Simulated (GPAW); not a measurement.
Crystal: TaSeS.

```
Ta Se S
1.0
     3.43333    0.00000    0.00000
    -1.71666    2.97335    0.00000
     0.00000    0.00000    6.39995
Ta Se S
1 1 1
Direct
  0.00000 0.00000 0.01060
  0.66667 0.33333 0.74391
  0.33333 0.66667 0.24549
```

The cell comes from a database or a generator and needn't be the stable form of this composition.

Base run:

| Item | Value |
| --- | --- |
| Program | GPAW 26.7.0 |
| Functional | r2SCAN |
| Potentials or basis | GPAW PAW data sets (gpaw-data 1.2.1) |
| Cutoff | 600 eV |
| Basis | pw |
| k mesh | 7 × 7 × 4 |
| Occupations | fermi-dirac, width 0.05 eV |
| Spin | no spin polarisation |

Its results: pressure -1.6 GPa; largest force 0.440 eV/Å.

The run is repeated on the same cell with these changes: functional from r2SCAN to LDA; potentials or basis from GPAW PAW data sets (gpaw-data 1.2.1) to the program's PAW data sets (release 1.2.1) made for this functional. What comes out?

Pressure -7.0 GPa; largest force 0.606 eV/Å.

Caveats: the PAW data sets were made with another functional, which shifts forces and pressure a little (some runs).

Wall time of the runs with 3 atoms in the input: LDA band structure, 69 s; r2SCAN band structure, 2.7 min. They ran on one thread of Arm Neoverse V2. This isn't a like-for-like benchmark. The hosts were shared with other jobs, which can slow a run.
